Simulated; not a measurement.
CuO:

```xyz
4
Lattice="0.0000 -2.1166 -2.1166 -2.1166 0.0000 -2.1166 2.1166 2.1166 -4.2331" Properties=species:S:1:pos:R:3 pbc="T T T"
Cu    0.0233   -0.0336   -4.1419
Cu    0.0233    2.0829   -6.2584
O    -0.0233    0.0336   -6.4409
O    -0.0233    0.0336   -2.2078
```

The cell comes from a database or a generator and needn't be the stable form of this composition.

```yaml
Program: an electronic-structure code
Task: relaxation of cell and atoms
Functional: PBEsol
Potentials_or_basis: built-in PAW
Cutoff: "420 eV (not typed: the program's choice for these potentials)"
k_mesh: 10 × 10 × 6
Occupations: fermi-dirac, width 0.05 eV
Spin: no spin polarisation
Hubbard_terms: Cu d U = 4.5 eV
```

At the start: volume 9.48 Å³/atom.

Problem. Where does the relaxation end?

Solution. It ends after 9 steps and the volume is 9.20 Å³/atom (-3.0 %); space group Fm-3m (No. 225, to 0.05 Å).

Step by step:
```tsv
step	energy change (eV)	largest force (eV/Å)	volume (Å³)
1	0.0000	1.2472	37.93
2	-0.0943	1.0454	37.43
3	-0.2656	0.0049	36.85
4	-0.2665	0.0032	36.77
5	-0.2660	0.0085	36.88
6	-0.2665	0.0005	36.81
7	-0.2612	0.0004	36.81
8	-0.2614	0.0001	36.78
9	-0.2613	0.0001	36.78
```

Final structure:
```
CELL_PARAMETERS angstrom
0.00055 -2.09595 -2.09158
-2.09599 0.00054 -2.09158
2.09746 2.09739 -4.18516
ATOMIC_POSITIONS crystal
Cu 0.50000 0.50000 0.50000
Cu 0.00000 0.00000 0.00000
O 0.75000 0.75000 0.75000
O 0.25000 0.25000 0.25000
```

Caveat: the plane-wave basis is chosen anew once the cell has moved, so the energies of steps on either side of that aren't comparable; the pressure holds a Pulay correction of +0.9 GPa for the finite cutoff; the run has no spin polarisation; U without spin polarisation on a metal has little footing; the PAW data sets come from PBE, with cores solved anew for the run's functional, which leaves a small shift of forces and pressure.

Time and hardware: the PBEsol+U cell relaxation behind this (4 atoms in its input) needed 3.1 min of wall time on 2 threads of Arm Neoverse V1, with a peak memory of 0.72 GiB. Command: `dft run input.yaml --threads 2 --pin off --max-ram 5632MiB --backend cpu --events-out ev --progress --plain --runs-dir out`. The host was shared, and the program was a development build.
